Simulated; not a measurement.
Crystal: LaP.

```
La P
1.0
     0.00000    3.01250    3.01250
     3.01250    0.00000    3.01250
     3.01250    3.01250    0.00000
La P
1 1
Cartesian
  0.0000 0.0000 0.0000
  3.0125 3.0125 3.0125
```

- Program: an electronic-structure code
- Task: relaxation of cell and atoms
- Functional: PBEsol
- Dispersion: D3(BJ)
- Potentials or basis: built-in PAW
- Cutoff: 420 eV (not typed: the program's choice for these potentials)
- k mesh: 8 × 8 × 8
- Occupations: fermi-dirac, width 0.05 eV
- Spin: no spin polarisation

At the start: volume 27.34 Å³/atom.

Q: How do energy, volume and symmetry change on relaxing?

A: It ends after 4 steps and the volume is 25.78 Å³/atom (-5.7 %); space group Fm-3m (No. 225, to 0.05 Å).

Step by step:
| step | energy change (eV) | largest force (eV/Å) | volume (Å³) |
| --- | --- | --- | --- |
| 1 | 0.0000 | 0.0000 | 54.68 |
| 2 | -0.0431 | 0.0000 | 51.88 |
| 3 | -0.0436 | 0.0000 | 51.55 |
| 4 | -0.0434 | 0.0000 | 51.55 |

Final structure:
```yaml
crystal:
  lattice:
    - [0.00000, 2.95400, 2.95400]
    - [2.95400, 0.00000, 2.95400]
    - [2.95400, 2.95400, 0.00000]
  atoms:
    - { symbol: La, position: [0.00000, 0.00000, 0.00000] }
    - { symbol: P, position: [0.50000, 0.50000, 0.50000] }
```

Caveat: the plane-wave basis is chosen anew once the cell has moved, so the energies of steps on either side of that aren't comparable; pairwise dispersion overbinds metals, which lowers pressure and volume; the PAW data sets come from PBE, with cores solved anew for the run's functional, which leaves a small shift of forces and pressure.

Run time: the PBEsol+D3(BJ) cell relaxation behind this (2 atoms in its input) took 2.1 s (wall time) on 2 threads of Intel Xeon 6975P-C (Granite Rapids), with a peak memory of 0.39 GiB. The command was `dft run input.yaml --threads 2 --pin off --max-ram 5632MiB --backend cpu --events-out ev --progress --plain --runs-dir out`. The host was shared with other jobs. The program was a development build.
